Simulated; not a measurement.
# CsMgF₃: Cs jump into a vacancy

These are results of an electronic-structure code, DFT PBE, scalar-relativistic, plane waves, PAW, not measurements. Settings: plane waves to 420 eV, k-mesh 4×4×4 (Γ-centred), Gaussian smearing 0.05 eV. No spin polarisation.

The perfect supercell:

```xyz
20
Lattice="-4.2538 4.2538 4.2538 4.2538 -4.2538 4.2538 4.2538 4.2538 -4.2538" Properties=species:S:1:pos:R:3 pbc="T T T"
Cs    4.2538    0.0000    0.0000
Cs    0.0000    4.2538    0.0000
Cs    0.0000    0.0000    4.2538
Cs    0.0000    0.0000    0.0000
Mg    2.1269    2.1269    2.1269
Mg    2.1269    2.1269   -2.1269
Mg    2.1269   -2.1269    2.1269
Mg   -2.1269    2.1269    2.1269
F     4.2538    2.1269    2.1269
F     4.2538    2.1269   -2.1269
F     4.2538   -2.1269    2.1269
F     0.0000    2.1269    2.1269
F     2.1269    0.0000    2.1269
F    -2.1269    4.2538    2.1269
F     2.1269    4.2538    2.1269
F     2.1269    4.2538   -2.1269
F     2.1269    2.1269    0.0000
F     2.1269    2.1269    4.2538
F    -2.1269    2.1269    4.2538
F     2.1269   -2.1269    4.2538
```

Atom 1 (Cs) is removed, leaving a vacancy of charge -1 (uniform background), and atom 2 jumps 4.25 Å into it. The vacancy and the half-way point are each relaxed at fixed cell, keeping their symmetry. The supercell is small, and one in 4 of its Cs atoms is missing. It repeats after two jumps, so the jumping atom has a vacancy on both sides, which can shift the barrier from that beside a lone vacancy.

How high does the half-way point lie?

2.66 eV above the relaxed vacancy, with the jumping atom 0.00 Å off the straight line, where the cell's symmetry pins it, so a bent path, which could be lower, wasn't tried. This is the barrier if that point is a first-order saddle, which wasn't checked.

Cost: 2 runs of about 7.7 core-minutes in all, on Arm Neoverse N1 (shared hosts).